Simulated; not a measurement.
TiClO:

```xyz
6
Lattice="3.3800 0.0000 0.0000 0.0000 3.7900 0.0000 0.0000 0.0000 8.0300" Properties=species:S:1:pos:R:3 pbc="T T T"
Ti    1.6900    0.0000    7.0503
Ti    0.0000    1.8950    0.9797
Cl    0.0000    0.0000    5.4604
Cl    1.6900    1.8950    2.5696
O     0.0000    0.0000    0.5220
O     1.6900    1.8950    7.5080
```

- Program: an electronic-structure code
- Task: single point
- Functional: PBEsol
- Potentials or basis: all-electron LAPW, scalar-relativistic
- Cutoff: 408 eV (chosen from the basis error)
- Basis error allowed: 0.001 eV/atom
- k mesh: 8 × 7 × 4
- Occupations: fermi-dirac, width 0.05 eV
- Spin: no spin polarisation

On this cell: pressure -1.8 GPa; largest force 1.838 eV/Å; band gap on the k mesh none (metal or under the smearing width).

The same run follows on a disturbed copy (atoms moved at random, drawn with an rms of 0.05 Å):

```
CELL_PARAMETERS angstrom
3.38000 0.00000 0.00000
0.00000 3.79000 0.00000
0.00000 0.00000 8.03000
ATOMIC_POSITIONS crystal
Ti 0.50134 0.00526 0.87744
Ti 0.00909 0.50458 0.11888
Cl 0.98284 0.00366 0.68538
Cl 0.50284 0.49749 0.32102
O 0.99720 0.00608 0.06204
O 0.49276 0.50543 0.93721
```

What changes?

The energy (extrapolated to zero smearing) moves by +4.9 meV/atom; pressure -1.0 GPa; largest force 2.455 eV/Å; band gap on the k mesh none (metal or under the smearing width).

Forces in eV/Å, atoms in the order of the input:
```
Ti  -0.492  0.006  2.406
Ti  -0.159  0.040 -1.412
Cl   0.535  0.001 -1.675
Cl   0.065  0.023  0.702
O   -0.037 -0.068 -0.151
O    0.088 -0.001  0.130
```

Stress tensor (GPa, compression positive):
```
-3.81  0.00 -1.38
 0.00 -2.65  0.08
-1.38  0.08  3.55
```

Caveats: the cell's inner coordinates are idealised or old, which leaves forces on the atoms; semilocal functionals often make such compounds metallic where correlation or magnetic order opens a gap, which also shifts bond lengths; this functional lacks dispersion, which binds the layers, so the pressure and a relaxed spacing across them are unreliable (some runs).

Of two timed runs behind this (PBEsol single point; inputs of 6 atoms), the shorter took 49 s of wall time and the longer 3.4 min, on 4 threads of Arm Neoverse V1. Launch command: `dft run input.yaml --threads 4 --pin off --max-ram 12288MiB --backend cpu --events-out ev --progress --plain --runs-dir out`. The hosts were shared, so the times are rough. The program was a development build.
